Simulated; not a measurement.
The system is CsI.

```
Cs I
1.0
     4.56670    0.00000    0.00000
     0.00000    4.56670    0.00000
     0.00000    0.00000    4.56670
Cs I
1 1
Direct
  0.00000 0.00000 0.00000
  0.50000 0.50000 0.50000
```

Base run:

* Program: an electronic-structure code
* Functional: PBEsol
* Potentials or basis: built-in PAW
* Cutoff: 420 eV (not typed: the program's choice for these potentials)
* k mesh: 6 × 6 × 6
* Occupations: gaussian, width 0.02 eV
* Spin: no spin polarisation

Its results: band gap on the k mesh 3.72 eV, indirect (least direct gap 3.80 eV); pressure -0.5 GPa.

Question: After a change of settings the same cell gave: band gap on the k mesh 3.53 eV, indirect (least direct gap 3.62 eV); pressure -1.4 GPa. Which change was it?
A. functional from PBEsol to revPBE; occupations from gaussian, width 0.02 eV to fermi-dirac, width 0.05 eV
B. functional from PBEsol to RPBE; occupations from gaussian, width 0.02 eV to gaussian, width 0.05 eV
C. functional from PBEsol to LDA; occupations from gaussian, width 0.02 eV to gaussian, width 0.05 eV

Answer: C.

Caveats: spin-orbit coupling is left out, which moves the levels of the heavy elements; the PAW data sets come from PBE, with cores solved anew for the run's functional, which leaves a small shift of forces and pressure.

Runs at the PBE level aren't shown here.

Cost: 6 timed runs behind this (inputs of 2 atoms) took 2.1 to 31 s of wall time each (median 3.9 s), on 2 threads of Intel Xeon at 2.5 GHz (Skylake/Cascade Lake). Of these: LDA single point, 2.1 s; PBEsol single point, 2.4 s; RPBE single point, 2.5 s; revPBE band structure, 5.2 s; RPBE band structure, 5.5 s. Each time covers all that its run computed. The hosts were shared with other jobs. The program was a development build.
